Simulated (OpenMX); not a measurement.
# TaRu (Cmmm) in OpenMX: notebook

Runs on TaRu. Level: PBE. Tasks: single point.

Program: OpenMX 3.8.5. These are calculated values, not measurements. Logs are shortened: lines on timing, memory, paths and dates and some standing lists are left out, and cuts for length are marked.

### Step 1. The crystal as given

Symmetry: Cmmm, No. 65, orthorhombic system. The conventional cell has a = 3.176 Å, b = 4.496 Å, c = 4.162 Å, α = 90.00°, β = 90.00°, γ = 90.00°. Ta (site symmetry mmm) is surrounded by 4 Ru at 2.62 Å and 4 Ta at 2.75 Å. Ru (site symmetry mmm) is surrounded by 4 Ta at 2.62 Å and 4 Ru at 2.75 Å.

The cell comes from a database or a generator and needn't be the stable form of this composition.

### Step 2. Single point, PBE

Input file TaRu.dat:

```
System.CurrrentDirectory             ./
System.Name                          TaRu
DATA.PATH                            ./DFT_DATA13
level.of.stdout                      1
level.of.fileout                     1
Species.Number                       2
<Definition.of.Atomic.Species
  Ta  Ta7.0-s3p2d2f1         Ta_PBE13
  Ru  Ru7.0-s3p2d2           Ru_PBE13
Definition.of.Atomic.Species>

Atoms.Number                         2
Atoms.SpeciesAndCoordinates.Unit     FRAC
<Atoms.SpeciesAndCoordinates
    1  Ta    0.5000000000    0.5000000000    0.5000000000   6.500  6.500
    2  Ru    0.0000000000    0.0000000000    0.0000000000   7.000  7.000
Atoms.SpeciesAndCoordinates>

Atoms.UnitVectors.Unit               Ang
<Atoms.UnitVectors
     1.5879571200   -2.2479484800    0.0000000000
     1.5879571200    2.2479484800    0.0000000000
     0.0000000000    0.0000000000    4.1624230000
Atoms.UnitVectors>

scf.XcType                           GGA-PBE
scf.SpinPolarization                 off
scf.ElectronicTemperature            580.226
scf.energycutoff                     400.0
scf.maxIter                          100
scf.EigenvalueSolver                 band
scf.Kgrid                            7 7 5
scf.Mixing.Type                      rmm-diisk
scf.Init.Mixing.Weight               0.05
scf.Min.Mixing.Weight                0.001
scf.Max.Mixing.Weight                0.3
scf.Mixing.History                   25
scf.Mixing.StartPulay                8
scf.criterion                        1.0e-8
scf.stress.tensor                    on
MD.Type                              nomd
```

Potentials or basis: OpenMX 2013 PBE set, Ta7.0-s3p2d2f1, Ru7.0-s3p2d2, grid cutoff 400 Ry.

On the command line:

```sh
openmx TaRu.dat -nt 1 > TaRu.std
```

TaRu.out:

```text
Required cutoff energy (Ryd) for 3D-grids = 400.0000
      Used cutoff energy (Ryd) for 3D-grids = 420.5983, 420.5983, 398.7950
  Num. of grids of a-, b-, and c-axes = 32, 32, 50

  Num.Grid1.    32
  Num.Grid2.    32
  Num.Grid3.    50

  Cell_Volume =    200.538535979384 (Bohr^3)
  GridVol     =      0.003916768281 (Bohr^3)
  Cell vectors (bohr) of the grid cell (gtv)
    gtv_a =  0.093775119950, -0.132750208239,  0.000000000000
    gtv_b =  0.093775119950,  0.132750208239,  0.000000000000
    gtv_c =  0.000000000000,  0.000000000000,  0.157316778371
    |gtv_a| =  0.162531199802
    |gtv_b| =  0.162531199802
    |gtv_c| =  0.157316778371

***********************************************************

***********************************************************
                  SCF history at MD= 1
***********************************************************

   SCF=   1  NormRD=  1.000000000000  Uele= -28.586521351954
   SCF=   2  NormRD=  1.719457917065  Uele= -28.694667281063
   SCF=   3  NormRD=  1.625645220056  Uele= -28.713248486482
   SCF=   4  NormRD=  0.921339786872  Uele= -28.884828275679
   SCF=   5  NormRD=  0.666031272448  Uele= -29.027180907111
   SCF=   6  NormRD=  0.444759510181  Uele= -29.171814976201
   SCF=   7  NormRD=  0.285286859563  Uele= -29.268513267266
   SCF=   8  NormRD=  0.208108634032  Uele= -29.310636185355
   SCF=   9  NormRD=  0.447570652074  Uele= -29.412744349551
   SCF=  10  NormRD=  0.027923539541  Uele= -29.395453933311
   SCF=  11  NormRD=  0.005497751274  Uele= -29.390144494426
   SCF=  12  NormRD=  0.002769104463  Uele= -29.390325293189
   SCF=  13  NormRD=  0.000136448925  Uele= -29.390343087441
   SCF=  14  NormRD=  0.000018167762  Uele= -29.390359854879
   SCF=  15  NormRD=  0.000003186728  Uele= -29.390356398514
   SCF=  16  NormRD=  0.000001030912  Uele= -29.390356566319
   SCF=  17  NormRD=  0.000000376664  Uele= -29.390356616204
   SCF=  18  NormRD=  0.000000161009  Uele= -29.390356623423

***********************************************************
        Total energy (Hartree) at MD = 1
***********************************************************

  Uele.        -29.390356623423

  Ukin.         47.836761143594
  UH0.       -2309.572059462619
  UH1.           0.018838035193
  Una.         -55.158470410330
  Unl.           0.847576130490
  Uxc0.        -15.465389994587
  Uxc1.        -15.465389994587
  Ucore.      2207.160180853215
  Uhub.          0.000000000000
  Ucs.           0.000000000000
  Uzs.           0.000000000000
  Uzo.           0.000000000000
  Uef.           0.000000000000
  UvdW           0.000000000000
  Utot.       -139.797953699630

  Note:
[... 19 lines left out ...]
  (see also PRB 72, 045121(2005) for the energy contributions)

  Chemical potential (Hartree)      -0.215923885759

***********************************************************
           Eigenvalues (Hartree) of SCF KS-eq.
***********************************************************

   Chemical Potential (Hatree) =  -0.21592388575901
   Number of States            =  26.99999999999992
   Eigenvalues
              Up-spin           Down-spin

   kloop=0
   k1=  -0.42857 k2=  -0.42857 k3=  -0.40000

    1   -2.68537791417955  -2.68537791417955
    2   -1.79404530252139  -1.79404530252139
    3   -1.79035580823999  -1.79035580823999
    4   -1.78478170121410  -1.78478170121410
    5   -1.51685780776368  -1.51685780776368
    6   -1.49916468008612  -1.49916468008612
[... 13 lines left out ...]
   20    0.17960085775020   0.17960085775020
   21    0.18888202482066   0.18888202482066
   [... 24 higher levels ...]

   kloop=1
   k1=  -0.42857 k2=  -0.42857 k3=  -0.20000

    1   -2.68522344303970  -2.68522344303970
    2   -1.79481039187837  -1.79481039187837
    3   -1.79115505996092  -1.79115505996092
    4   -1.78542269291287  -1.78542269291287
    5   -1.51693035906146  -1.51693035906146
    6   -1.49939303791585  -1.49939303791585
[... 13 lines left out ...]
   20    0.17466468988776   0.17466468988776
   21    0.20377448624165   0.20377448624165
   [... 24 higher levels ...]

   [... 120 further k-points ...]

   kloop=122
   k1=   0.00000 k2=  -0.00000 k3=   0.00000

    1   -2.69110142661866  -2.69110142661866
    2   -1.79042943918561  -1.79042943918561
    3   -1.78292349260760  -1.78292349260760
    4   -1.77523056535018  -1.77523056535018
    5   -1.49893348812692  -1.49893348812692
    6   -1.47784271001411  -1.47784271001411
[... 13 lines left out ...]
   20    0.21805987253177   0.21805987253177
   21    0.28438755396984   0.28438755396984
   [... 24 higher levels ...]

***********************************************************
                   Mulliken populations
***********************************************************

  Total spin moment (muB)   0.000000000

                    Up spin      Down spin     Sum           Diff
      1   Ta      6.483025247  6.483025247  12.966050495   0.000000000
      2   Ru      7.016974753  7.016974753  14.033949505   0.000000000

 Sum of MulP: up   =    13.50000 down          =    13.50000
              total=    27.00000 ideal(neutral)=    27.00000

  Decomposed Mulliken populations

    1   Ta          Up spin      Down spin     Sum           Diff
            multiple
  s           0    1.002989341  1.002989341   2.005978682   0.000000000
   sum over m      1.002989341  1.002989341   2.005978682   0.000000000
  s           1    0.362399310  0.362399310   0.724798620   0.000000000
   sum over m      0.362399310  0.362399310   0.724798620   0.000000000
  s           2   -0.008184359 -0.008184359  -0.016368719   0.000000000
   sum over m     -0.008184359 -0.008184359  -0.016368719   0.000000000
   sum over m+mul  1.357204292  1.357204292   2.714408584   0.000000000
  px          0    0.996842130  0.996842130   1.993684260   0.000000000
  py          0    0.994805005  0.994805005   1.989610011   0.000000000
  pz          0    0.998708803  0.998708803   1.997417606   0.000000000
   sum over m      2.990355938  2.990355938   5.980711877   0.000000000
  px          1    0.111513402  0.111513402   0.223026805   0.000000000
  py          1    0.112484502  0.112484502   0.224969005   0.000000000
  pz          1    0.102152168  0.102152168   0.204304336   0.000000000
   sum over m      0.326150073  0.326150073   0.652300146   0.000000000
   sum over m+mul  3.316506011  3.316506011   6.633012023   0.000000000
  d3z^2-r^2   0    0.312760888  0.312760888   0.625521777   0.000000000
  dx^2-y^2    0    0.342152685  0.342152685   0.684305371   0.000000000
  dxy         0    0.385778494  0.385778494   0.771556988   0.000000000
  dxz         0    0.379210409  0.379210409   0.758420818   0.000000000
  dyz         0    0.297328087  0.297328087   0.594656175   0.000000000
   sum over m      1.717230564  1.717230564   3.434461128   0.000000000
  d3z^2-r^2   1   -0.015565371 -0.015565371  -0.031130742   0.000000000
  dx^2-y^2    1   -0.022425464 -0.022425464  -0.044850927   0.000000000
  dxy         1   -0.012970149 -0.012970149  -0.025940298   0.000000000
  dxz         1   -0.014966209 -0.014966209  -0.029932418   0.000000000
  dyz         1   -0.025610304 -0.025610304  -0.051220609   0.000000000
   sum over m     -0.091537497 -0.091537497  -0.183074995   0.000000000
   sum over m+mul  1.625693067  1.625693067   3.251386133   0.000000000
  f5z^2-3r^2  0    0.037578880  0.037578880   0.075157759   0.000000000
  f5xz^2-xr^2 0    0.016447316  0.016447316   0.032894632   0.000000000
  f5yz^2-yr^2 0    0.022853976  0.022853976   0.045707953   0.000000000
  fzx^2-zy^2  0    0.020532063  0.020532063   0.041064126   0.000000000
  fxyz        0    0.037175703  0.037175703   0.074351405   0.000000000
  fx^3-3*xy^2 0    0.014248881  0.014248881   0.028497762   0.000000000
  f3yx^2-y^3  0    0.034785059  0.034785059   0.069570118   0.000000000
   sum over m      0.183621878  0.183621878   0.367243755   0.000000000
   sum over m+mul  0.183621878  0.183621878   0.367243755   0.000000000

    2   Ru          Up spin      Down spin     Sum           Diff
            multiple
  s           0    0.271403868  0.271403868   0.542807735   0.000000000
   sum over m      0.271403868  0.271403868   0.542807735   0.000000000
  s           1    0.003912923  0.003912923   0.007825846   0.000000000
   sum over m      0.003912923  0.003912923   0.007825846   0.000000000
  s           2    0.001642451  0.001642451   0.003284901   0.000000000
   sum over m      0.001642451  0.001642451   0.003284901   0.000000000
   sum over m+mul  0.276959241  0.276959241   0.553918483   0.000000000
  px          0    0.994403544  0.994403544   1.988807088   0.000000000
  py          0    0.996773915  0.996773915   1.993547830   0.000000000
  pz          0    0.993262279  0.993262279   1.986524557   0.000000000
   sum over m      2.984439737  2.984439737   5.968879475   0.000000000
  px          1    0.103027679  0.103027679   0.206055359   0.000000000
  py          1    0.115233546  0.115233546   0.230467091   0.000000000
  pz          1    0.105156017  0.105156017   0.210312033   0.000000000
   sum over m      0.323417242  0.323417242   0.646834483   0.000000000
   sum over m+mul  3.307856979  3.307856979   6.615713958   0.000000000
  d3z^2-r^2   0    0.655149777  0.655149777   1.310299553   0.000000000
  dx^2-y^2    0    0.703427311  0.703427311   1.406854622   0.000000000
  dxy         0    0.664968328  0.664968328   1.329936657   0.000000000
  dxz         0    0.768961713  0.768961713   1.537923426   0.000000000
  dyz         0    0.677964844  0.677964844   1.355929688   0.000000000
   sum over m      3.470471973  3.470471973   6.940943947   0.000000000
  d3z^2-r^2   1   -0.005756040 -0.005756040  -0.011512080   0.000000000
  dx^2-y^2    1   -0.008342255 -0.008342255  -0.016684509   0.000000000
  dxy         1   -0.011082089 -0.011082089  -0.022164178   0.000000000
  dxz         1   -0.002776022 -0.002776022  -0.005552044   0.000000000
  dyz         1   -0.010357036 -0.010357036  -0.020714072   0.000000000
   sum over m     -0.038313441 -0.038313441  -0.076626883   0.000000000
   sum over m+mul  3.432158532  3.432158532   6.864317064   0.000000000

***********************************************************
       xyz-coordinates (Ang) and forces (Hartree/Bohr)
***********************************************************

<coordinates.forces
  2
    1    Ta     1.58796   0.00000   2.08121  -0.000000000097 -0.000000000000 -0.000000000000
    2    Ru     0.00000   0.00000   0.00000   0.000000000096  0.000000000000  0.000000000000
coordinates.forces>

***********************************************************
       Fractional coordinates of the final structure
***********************************************************

     1     Ta     0.50000000000000   0.50000000000000   0.50000000000000
     2     Ru     0.00000000000000   0.00000000000000   0.00000000000000
```

It took 2.5 min on 1 thread of Arm Neoverse V1, shared host; peak memory 0.87 GiB.

What came out:

```yaml
Free_energy: -3804.1242 eV
Pressure: 22.8 GPa
Band_gap_on_the_k_mesh: none (metal or under the smearing width)
Mulliken_charges: Ta +0.03; Ru -0.03 e
```

Caveat: Mulliken charges move with the basis; the basis of atomic orbitals isn't converged, which shifts pressures, moduli and gaps.

### Step 3. Single point, PBE

This run uses another cell than the first one, of 15.48 Å³/atom, 1.042 times its volume.

TaRu.dat, as its differences from that of step 2:

```diff
@@ -20,4 +20,4 @@
 <Atoms.UnitVectors
-     1.5879571200   -2.2479484800    0.0000000000
-     1.5879571200    2.2479484800    0.0000000000
+     1.6210395600   -2.2947807400    0.0000000000
+     1.6210395600    2.2947807400    0.0000000000
      0.0000000000    0.0000000000    4.1624230000
```

Potentials or basis: OpenMX 2013 PBE set, Ta7.0-s3p2d2f1, Ru7.0-s3p2d2, grid cutoff 400 Ry.

On the command line:

```sh
openmx TaRu.dat -nt 1 > TaRu.std
```

TaRu.out:

```text
Required cutoff energy (Ryd) for 3D-grids = 400.0000
      Used cutoff energy (Ryd) for 3D-grids = 403.6062, 403.6062, 398.7950
  Num. of grids of a-, b-, and c-axes = 32, 32, 50

  Num.Grid1.    32
  Num.Grid2.    32
  Num.Grid3.    50

  Cell_Volume =    208.981347606989 (Bohr^3)
  GridVol     =      0.004081666945 (Bohr^3)
  Cell vectors (bohr) of the grid cell (gtv)
    gtv_a =  0.095728768283, -0.135515837577,  0.000000000000
    gtv_b =  0.095728768283,  0.135515837577,  0.000000000000
    gtv_c =  0.000000000000,  0.000000000000,  0.157316778371
    |gtv_a| =  0.165917266465
    |gtv_b| =  0.165917266465
    |gtv_c| =  0.157316778371

***********************************************************

***********************************************************
                  SCF history at MD= 1
***********************************************************

   SCF=   1  NormRD=  1.000000000000  Uele= -28.407887031378
   SCF=   2  NormRD=  1.624983215928  Uele= -28.519096102810
   SCF=   3  NormRD=  1.532958963764  Uele= -28.539843069130
   SCF=   4  NormRD=  0.885065018025  Uele= -28.723213382934
   SCF=   5  NormRD=  0.654497916098  Uele= -28.873992475379
[... 207 lines left out ...]
            multiple
  s           0    0.274570947  0.274570947   0.549141894   0.000000000
   sum over m      0.274570947  0.274570947   0.549141894   0.000000000
  s           1    0.003523343  0.003523343   0.007046686   0.000000000
   sum over m      0.003523343  0.003523343   0.007046686   0.000000000
  s           2    0.001296485  0.001296485   0.002592969   0.000000000
   sum over m      0.001296485  0.001296485   0.002592969   0.000000000
   sum over m+mul  0.279390775  0.279390775   0.558781550   0.000000000
  px          0    0.994258777  0.994258777   1.988517555   0.000000000
  py          0    0.996852948  0.996852948   1.993705895   0.000000000
  pz          0    0.993298720  0.993298720   1.986597441   0.000000000
   sum over m      2.984410445  2.984410445   5.968820891   0.000000000
  px          1    0.101373757  0.101373757   0.202747514   0.000000000
  py          1    0.118662785  0.118662785   0.237325570   0.000000000
  pz          1    0.105893746  0.105893746   0.211787493   0.000000000
   sum over m      0.325930288  0.325930288   0.651860577   0.000000000
   sum over m+mul  3.310340734  3.310340734   6.620681467   0.000000000
  d3z^2-r^2   0    0.655959039  0.655959039   1.311918077   0.000000000
  dx^2-y^2    0    0.714284853  0.714284853   1.428569705   0.000000000
  dxy         0    0.663650061  0.663650061   1.327300122   0.000000000
  dxz         0    0.767986631  0.767986631   1.535973262   0.000000000
  dyz         0    0.672724579  0.672724579   1.345449157   0.000000000
   sum over m      3.474605161  3.474605161   6.949210323   0.000000000
  d3z^2-r^2   1   -0.005627363 -0.005627363  -0.011254726   0.000000000
  dx^2-y^2    1   -0.007740669 -0.007740669  -0.015481338   0.000000000
  dxy         1   -0.011474595 -0.011474595  -0.022949190   0.000000000
  dxz         1   -0.002571354 -0.002571354  -0.005142708   0.000000000
  dyz         1   -0.010032999 -0.010032999  -0.020065997   0.000000000
   sum over m     -0.037446980 -0.037446980  -0.074893959   0.000000000
   sum over m+mul  3.437158182  3.437158182   6.874316364   0.000000000

***********************************************************
       xyz-coordinates (Ang) and forces (Hartree/Bohr)
***********************************************************

<coordinates.forces
  2
    1    Ta     1.62104   0.00000   2.08121  -0.000000000107  0.000000000000 -0.000000000000
    2    Ru     0.00000   0.00000   0.00000   0.000000000107  0.000000000000  0.000000000000
coordinates.forces>

***********************************************************
       Fractional coordinates of the final structure
***********************************************************

     1     Ta     0.50000000000000   0.50000000000000   0.50000000000000
     2     Ru     0.00000000000000   0.00000000000000   0.00000000000000
```

TaRu.std:

```text
*******************************************************
 Welcome to OpenMX   Ver. 3.8.5
 Copyright (C), 2002-2014, T. Ozaki
 OpenMX comes with ABSOLUTELY NO WARRANTY.
 This is free software, and you are welcome to
 redistribute it under the constitution of the GNU-GPL.
*******************************************************
[... 216 lines left out ...]
  Uzs   =       0.000000000000
  Uzo   =       0.000000000000
  Uef   =       0.000000000000
  UvdW  =       0.000000000000
  Utot  =    -139.802937848479

*******************************************************
             MD or geometry opt. at MD = 1
*******************************************************

outputting data on grids to files...

The calculation was normally finished.
```

Run time: 2.5 min. Hardware: 1 thread of Arm Neoverse V1, shared host; peak memory 0.85 GiB.

What came out:

- Free energy: -3804.2590 eV
- Pressure: 10.3 GPa
- Band gap on the k mesh: none (metal or under the smearing width)
- Mulliken charges: Ta +0.05; Ru -0.05 e

Caveat: Mulliken charges move with the basis; the basis of atomic orbitals isn't converged, which shifts pressures, moduli and gaps. Spin-orbit coupling is left out, which matters for the levels of Ta.

### Step 4. Single point, PBE

This run uses another cell than the first one, of 16.12 Å³/atom, 1.085 times its volume.

TaRu.dat, as its differences from that of step 3:

```diff
@@ -20,4 +20,4 @@
 <Atoms.UnitVectors
-     1.6210395600   -2.2947807400    0.0000000000
-     1.6210395600    2.2947807400    0.0000000000
+     1.6541220000   -2.3416130000    0.0000000000
+     1.6541220000    2.3416130000    0.0000000000
      0.0000000000    0.0000000000    4.1624230000
```

On the command line:

```sh
openmx TaRu.dat -nt 1 > TaRu.std
```

Run time: 2.1 min. Hardware: 1 thread of Arm Neoverse V1, shared host; peak memory 0.81 GiB.

Results (log left out):

- Free energy: -3804.3041 eV
- Pressure: 0.0 GPa
- Band gap on the k mesh: none (metal or under the smearing width)
- Mulliken charges: Ta +0.07; Ru -0.07 e

Levels at points of the mesh, in eV from the Fermi level:
```
           k point  band 10  band 11  band 12  band 13  band 14  band 15  band 16  band 17
(0.00, 0.00, 0.00)    -3.60    -2.65    -1.60    -0.33    -0.26     1.03     2.40     3.60
```

Caveat: Mulliken charges move with the basis; the basis of atomic orbitals isn't converged, which shifts pressures, moduli and gaps.

(Continued in part 2 of 2.)
